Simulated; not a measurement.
# RbAu: stiffness from a series of strains

```yaml
crystal:
  lattice:
    - [4.09800, 0.00000, 0.00000]
    - [0.00000, 4.09800, 0.00000]
    - [0.00000, 0.00000, 4.09800]
  atoms:
    - { symbol: Rb, position: [0.50000, 0.50000, 0.50000] }
    - { symbol: Au, position: [0.00000, 0.00000, 0.00000] }
```

Atoms are numbered in the order listed.

Structure: COD 1517938, as refined from experiment and not relaxed.

No spin–orbit coupling, which matters for the heavy atoms here.

Computed with DFT, PBEsol, all-electron LAPW, scalar-relativistic.

Settings: a Γ-centred 9×9×9 k mesh, Fermi–Dirac smearing of 0.05 eV, basis error target 1 meV/atom, no spin polarisation.

The strain is applied along the Cartesian axes of the cell as listed (the other components stay zero). Fractional coordinates are held (clamped ions).

σ is the change of stress from the unstrained cell, whose pressure is -0.78 GPa (positive in compression); in σ tension is positive, so slopes are stress–strain coefficients at that pressure.

Only quantities that a quadratic follows smoothly over the whole series are listed; rougher ones are left out.

```tsv
εzz	σzz (GPa)	σxx (GPa)
-0.0200	-0.42	-0.17
0.0000	0.00	0.00
0.0100	0.20	0.08
0.0200	0.41	0.15
```

Problem. Fit the series and read off the stiffness at zero strain.

Solution. Least-squares fits y = p0 + p1 x + p2 x² to the rows give σzz (GPa): p1 = 20.7, p2 = -6.8; σxx (GPa): p1 = 8.02, p2 = -27. So C11 = 21 GPa and C12 = 8 GPa, which gives B = (C11 + 2 C12)/3 = 12 GPa.

Problem. One run, at εzz = -0.0100, is withheld. Predict its row.

Solution. The fits give -0.21, -0.08; the run gave -0.21, -0.08.

Run times: 5 timed runs behind this (inputs of 2 atoms) needed 19 to 24 s of wall time each (median 23 s), on one thread of Arm Neoverse V2. Launch command: `dft run input.yaml --threads 1 --pin off --max-ram 3072MiB --backend cpu --events-out ev --progress --plain --runs-dir out`. The hosts were shared, and the program was a development build.
